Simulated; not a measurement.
I, DFT, r2SCAN, all-electron LAPW, scalar-relativistic, run on 1 thread of Arm Neoverse V1 on a shared host.

The cell is the one relaxed in the Materials Project (mp-1180981), not relaxed further here; entries there can be hypothetical.

Command: `dft run input.yaml --threads 1 --pin off --max-ram 2048MiB --backend cpu --events-out ev --progress --plain --runs-dir out`

```yaml
crystal:
  lattice:
    - [0.0, 2.3656004428, 3.9098401324]
    - [2.1922454667, 0.0, 3.9098401324]
    - [2.1922454667, 2.3656004428, 0.0]
  atoms:
    - { symbol: I, position: [0.0, 0.0, 0.0] }
kpoints:
  mp_grid: { grid: [14, 14, 14] }
  band_path:
    path:
      - [0.0, 0.0, 0.0]
      - [0.5, 0.0, 0.5]
      - [0.5, 0.1138942365, 0.6138942365]
      - [0.5, 0.8861057635, 0.3861057635]
      - [0.5, 0.5, 0.0]
      - [0.9495838569, 0.5, 0.4495838569]
      - [0.0504161431, 0.5, 0.5504161431]
      - [0.0, 0.5, 0.5]
      - [0.1377224796, 0.6377224796, 0.5]
    npoints: 5
scf:
  occupations: { method: fermi_dirac, width: 0.03 }
hamiltonian:
  xc: r2scan
  pseudopotentials: { kind: all_electron, lapw: { basis_error: 0.0005 } }
output:
  forces: true
  stress: true
  eigenvalues: true
```

Problem. How large is the problem that the program sets up?

Solution. 428 irreducible k-points, 205 plane waves at Γ, 17 bands.

Problem. About how long does it take, and how much memory does it use?

Solution. 40 s of wall time for 6 SCF iterations, with a peak of 0.59 GiB. Times on shared machines scatter by tens of per cent.

Problem. And the same cell and mesh by PAW with the default files, asked for forces, stress, eigenvalues, efg and the same band path, on the same hardware?

Solution. 41 s, peak memory 0.64 GiB.
